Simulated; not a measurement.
Crystal: TaRu.

```
Ta Ru
1.0
     3.18700    0.00000    0.00000
     0.00000    3.18700    0.00000
     0.00000    0.00000    3.18700
Ta Ru
1 1
Cartesian
  1.5935 1.5935 1.5935
  0.0000 0.0000 0.0000
```

| Item | Value |
| --- | --- |
| Program | unnamed code |
| Task | relaxation of cell and atoms |
| Functional | PBEsol |
| Potentials or basis | built-in PAW |
| Cutoff | 420 eV (not typed: the program's choice for these potentials) |
| k mesh | 8 × 8 × 8 |
| Occupations | fermi-dirac, width 0.05 eV |
| Spin | no spin polarisation |

At the start: volume 16.19 Å³/atom.

Question: Where does the relaxation end?

Answer: It ends after 5 steps and the volume is 15.50 Å³/atom (-4.2 %); space group Pm-3m (No. 221, to 0.05 Å).

The path:
```
step  energy change (eV)  largest force (eV/Å)  volume (Å³)
   1              0.0000                0.0000        32.37
   2             -0.0466                0.0000        31.22
   3             -0.0480                0.0000        30.99
   4             -0.0480                0.0000        31.00
   5             -0.0475                0.0000        31.00
```

Final structure:
```
CELL_PARAMETERS angstrom
3.14142 0.00000 0.00000
0.00000 3.14142 0.00000
0.00000 0.00000 3.14142
ATOMIC_POSITIONS crystal
Ta 0.50000 0.50000 0.50000
Ru 0.00000 0.00000 0.00000
```

Caveat: the plane-wave basis is chosen anew once the cell has moved, so the energies of steps on either side of that aren't comparable; the PAW data sets come from PBE, with cores solved anew for the run's functional, which leaves a small shift of forces and pressure.

Run time: the PBEsol cell relaxation behind this (2 atoms in its input) took 4.9 s of wall time on 2 threads of AMD EPYC 7R13 (Zen 3), with a peak memory of 0.38 GiB. Command: `dft run input.yaml --threads 2 --pin off --max-ram 5632MiB --backend cpu --events-out ev --progress --plain --runs-dir out`. The host was shared, so the time is rough. The program was a development build.
